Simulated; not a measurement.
## TlS under changes of volume

One of the cells (23.243 Å³/atom); the others are scaled copies at fixed shape and fractional positions:

```
Tl S
1.0
     3.59564    0.00000    0.00000
     0.00000    3.59564    0.00000
     0.00000    0.00000    3.59564
Tl S
1 1
Direct
  0.50000 0.50000 0.50000
  0.00000 0.00000 0.00000
```

The cell comes from a database or a generator and needn't be the stable form of this composition.

| Quantity | Value |
| --- | --- |
| Program | unnamed code |
| Functional | PBE |
| Potentials or basis | built-in PAW |
| Cutoff | 420 eV (not typed: the program's choice for these potentials) |
| k mesh | 7 × 7 × 7 |
| Occupations | fermi-dirac, width 0.05 eV |
| Spin | no spin polarisation |

| volume (Å³/atom) | energy over the lowest point (meV/atom) | pressure (GPa) |
| --- | --- | --- |
| 21.849 | 14.98 | 3.5 |
| 22.314 | 6.76 | 2.3 |
| 22.778 | ? | ? |
| 23.243 | 0.00 | 0.2 |
| 23.708 | 0.75 | -0.6 |
| 24.173 | 3.86 | -1.4 |
| 24.638 | 9.07 | -2.1 |

Task: What does the run at 22.778 Å³/atom give?

Result: Energy over the lowest point 1.89 meV/atom; pressure 1.2 GPa.

Worked out: A Birch-Murnaghan fit of order 3 (a polynomial in V^(-2/3)) to the other rows has its minimum at 23.34 Å³/atom with B0 = V·E''(V) = 45 GPa and B' = 4.9. It gives 1.90 meV/atom at 22.778 Å³/atom, against the run's 1.89, and -dE/dV = 1.1 GPa, against 1.2.

Energies are extrapolated to zero smearing.

Timing: 7 timed runs behind this (PBE single point; inputs of 2 atoms) took 0.46 to 0.52 s of wall time each (median 0.5 s), on 2 threads of Intel Xeon Platinum 8488C (Sapphire Rapids). Launch command: `dft run input.yaml --threads 2 --pin off --max-ram 5120MiB --backend cpu --events-out ev --progress --plain --runs-dir out`. The hosts were shared with other jobs. The program was a development build.
